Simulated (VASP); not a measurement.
## EuO2: relaxation of cell and atoms with TPSS

The system is EuO2.

```
CELL_PARAMETERS angstrom
-1.93055 1.93055 2.73861
1.93055 -1.93055 2.73861
1.93055 1.93055 -2.73861
ATOMIC_POSITIONS crystal
Eu 0.50000 0.50000 0.00000
O 0.25000 0.75000 0.50000
O 0.75000 0.25000 0.50000
```

The cell comes from a database or a generator and needn't be the stable form of this composition.

```
Program                : VASP 6.6.1
Task                   : relaxation of cell and atoms
Functional             : TPSS
Potentials or basis    : VASP PAW PBE potentials, release 64 (Eu, O)
Cutoff                 : 600 eV
k mesh                 : 7 × 7 × 7
Occupations            : gaussian, width 0.05 eV
Spin                   : collinear spin, ferromagnetic start
Starting moments       : [7.0, 0.0, 0.0] μB
Further INCAR settings : ALGO = Normal; EDIFF = 1e-07; IBRION = 2; EDIFFG = -0.01; NSW = 40; ISIF = 3
```

```
Relaxed volume                                        : 13.36 Å³/atom
Relaxed cell                                          : a = 3.843 Å, b = 3.843 Å, c = 3.843 Å, α = 120.09°, β = 120.09°, γ = 89.85°
Space group after relaxing (to 0.05 Å)                : Fm-3m (No. 225)
Energy gained by relaxing                             : 1.9 meV/atom
Ionic steps                                           : 3
Pressure after relaxing                               : 0.0 GPa
Band gap on the k mesh                                : none (metal or under the smearing width)
Net moment                                            : -5.00 μB per cell
Site moments                                          : Eu -5.70; O +0.42 μB
Valence electrons inside the program's atomic spheres : Eu 14.42; O 4.93
```

Stress tensor (GPa, compression positive):
```
 0.05  0.00  0.00
 0.00  0.05  0.00
 0.00  0.00 -0.10
```

Step by step:
```tsv
step	energy change (eV)	largest force (eV/Å)	pressure (GPa)	volume (Å³)
1	0.0000	0.0000	-2.37	40.83
2	-0.0036	0.0000	1.50	39.65
3	-0.0056	0.0000	0.00	40.08
```

Final structure:
```
Eu O
1.0
    -1.91905    1.91905    2.72108
     1.91905   -1.91905    2.72108
     1.91905    1.91905   -2.72108
Eu O
1 2
Cartesian
  0.0000 0.0000 2.7211
  1.9190 0.0000 1.3605
  0.0000 1.9190 1.3605
```

Levels at points of the mesh, in eV from the Fermi level:
Spin up:
| k point | band 8 | band 9 | band 10 | band 11 | band 12 | band 13 | band 14 | band 15 | band 16 | band 17 |
| --- | --- | --- | --- | --- | --- | --- | --- | --- | --- | --- |
| (0.00, 0.00, 0.00) | -4.21 | -4.20 | -1.08 | -1.07 | -1.07 | 3.83 | 4.22 | 4.22 | 4.22 | 4.33 |
Spin down:
```csv
k point,band 13,band 14,band 15,band 16,band 17,band 18,band 19,band 20,band 21,band 22
"(0.00, 0.00, 0.00)",-1.00,-1.00,-1.00,-0.21,0.72,0.74,0.74,5.96,5.99,6.31
```

Run time: 15 min on 1 thread of Intel(R) Xeon(R) 6975P-C (Granite Rapids), on a shared host, peak memory 0.31 GiB.

Caveat: the PAW data sets were made with another functional, which shifts forces and pressure a little; spin-orbit coupling is left out, which moves the levels of the heavy elements; a cell with one magnetic atom can't hold antiferromagnetic order, which such compounds often take; without U or exact exchange the f levels are misplaced, which can close gaps and shift moments and volumes. With open d or f shells a metallic result of TPSS can be an artefact of self-interaction; +U or a hybrid may open a gap.
